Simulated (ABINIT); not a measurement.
Here is an ABINIT 10.8.3 (patched build) calculation.

The input run.abi:

```
# Pseudopotentials
pp_dirpath "./"
pseudos "Ir.GGA_PBE-JTH.xml, P.GGA_PBE-JTH.xml"

# Structure
acell 3*1.0 Angstrom
rprim
     0.0000000000     2.7675000000     2.7675000000
     2.7675000000     0.0000000000     2.7675000000
     2.7675000000     2.7675000000     0.0000000000
ntypat 2
znucl 77 15
natom 3
typat 1 1 2
xred
     0.7500000000     0.7500000000     0.7500000000
     0.2500000000     0.2500000000     0.2500000000
     0.0000000000     0.0000000000     0.0000000000

# Plane-wave basis
ecut 20.0
pawecutdg 40.0

# k points
kptopt 1
ngkpt 8 8 8
nshiftk 1
shiftk 0.0 0.0 0.0

# Exchange and correlation
ixc 11

# Bands and occupations
nband 22
occopt 3
tsmear 0.05 eV

# SCF cycle
nstep 100
tolvrs 1.0e-9

# Output
iomode 3
prtwf 0
prteig 0
prtebands 0
prtden 1
prtvha 1
prtvclmb 1
prtpot 1
```

Potentials or basis: JTH PAW PBE v2.0.

The run is started by

```console
$ abinit run.abi > log 2>&1
```

(1) What does it give for the pressure?

(2) Predict the band gap on the k mesh.

Answers

(1) 8.3 GPa.

(2) none (metal or under the smearing width).

Run time: the PBE single point behind this (3 atoms in its input) took 37 s of wall time on one thread of Arm Neoverse V1. The host was shared with other jobs, which can slow a run.
